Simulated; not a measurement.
**YHg: enthalpy against pressure**

YHg, Pm-3m, a = 3.666 Å. The structure is a COD entry; whether it is the stable form wasn't checked. The program: PBEsol, PAW, 420 eV, Γ-centred 12×12×12 mesh on 2 atoms, Gaussian smearing 0.10 eV; no spin polarisation. Cell and atoms are relaxed at each pressure, and no other structure is tried, so the rows at high pressure may lie past a change of phase. y is the enthalpy over the state at zero pressure; there V0 = 24.635 Å³/atom. The pressures are the targets, met within 0.05 GPa.

| P (GPa) | y (eV/atom) |
| --- | --- |
| -1.0 | -0.1548 |
| 0.0 | 0.0000 |
| 1.0 | 0.1527 |
| 4.0 | 0.5998 |
| 12.0 | ? |
| 25.0 | 3.4102 |
| 50.0 | 6.3283 |
| 90.0 | 10.4534 |

Task: Fit y = c1 P + c2 P² + c3 P³ to the other rows, say what c1 and c2 mean, and predict the missing value.

Result: Least squares on the rows shown. y = 0.14948 P − 0.00056987 P² + 2.2178×10⁻⁶ P³. Since dH/dP = V, c1 is V0: 0.14948 eV/GPa × 160.2 = 23.947 Å³ against 24.635; c2 = −V0/(2B0) gives B0 = 131 GPa, where a Birch–Murnaghan fit to the volumes of the same runs (not shown) gives 74 GPa: a cubic over this range folds the higher terms into c2. Above P = −c2/(3 c3) = 86 GPa the cubic's slope, the volume, would rise with pressure, so the form fails there. At P = 12.0 the fit asked for gives 1.7155 eV/atom. The run gave 1.7261 eV/atom, so the fit is 0.0106 eV/atom too low, within twice the rms miss on the fitted rows (0.0056 eV/atom).

The mesh isn't the same in all rows (12×12×12, 14×14×14). Spin–orbit coupling is left out, which can shift energies with elements as heavy as these.

Run times: 8 of the runs behind this (inputs of 2 atoms) took 14 to 28 s of wall time each (median 17 s), on one thread of Arm Neoverse V1 or Arm Neoverse V2. Of these: PBEsol cell relaxation, 17 s. Launch command: `dft run input.yaml --threads 1 --pin off --max-ram 2560MiB --backend cpu --events-out ev --progress --plain --runs-dir out`. The hosts were shared, so the times are rough. The program was a development build.
